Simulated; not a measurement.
A run of the program is set up as follows.

Contents of input.yaml:

```yaml
crystal:
  lattice:
    - [3.822, 0.0, 0.0]
    - [0.0, 3.822, 0.0]
    - [0.0, 0.0, 3.822]
  atoms:
    - { symbol: Rh, position: [0.5, 0.5, 0.0] }
    - { symbol: Rh, position: [0.5, 0.0, 0.5] }
    - { symbol: Rh, position: [0.0, 0.5, 0.5] }
    - { symbol: Ti, position: [0.0, 0.0, 0.0] }
hamiltonian:
  xc: pbesol
  pseudopotentials: { kind: paw }
kpoints:
  mp_grid: { grid: [7, 7, 7] }
scf:
  occupations: { method: fermi_dirac, width: 0.05 }
output:
  forces: true
  stress: true
  eigenvalues: true
  write_density: true
  write_potential: true
  elf: true
  volumetric_format: npy
relax:
  f_tol: 0.01
  max_steps: 40
  cell: { stress_tol: 0.05 }
```

Potentials or basis: built-in PAW.

The run is started by

```console
$ dft run input.yaml --threads 2 --pin off --max-ram 5632MiB --backend cpu --events-out ev --progress --plain --runs-dir out
```

Predict the space group after relaxing (to 0.05 Å).

Pm-3m (No. 221).

Predict the relaxed cell.

a = 3.800 Å, b = 3.800 Å, c = 3.800 Å, α = 90.00°, β = 90.00°, γ = 90.00°.

Final structure:
```yaml
crystal:
  lattice:
    - [3.80015, 0.00000, 0.00000]
    - [0.00000, 3.80015, 0.00000]
    - [0.00000, 0.00000, 3.80015]
  atoms:
    - { symbol: Rh, position: [0.50000, 0.50000, 0.00000] }
    - { symbol: Rh, position: [0.50000, 0.00000, 0.50000] }
    - { symbol: Rh, position: [0.00000, 0.50000, 0.50000] }
    - { symbol: Ti, position: [0.00000, 0.00000, 0.00000] }
```

Timing: the PBEsol cell relaxation behind this (4 atoms in its input) took 5.3 s (wall time) on 2 threads of Intel Xeon 6975P-C (Granite Rapids), with a peak memory of 0.41 GiB. The host was shared, and the program was a development build.
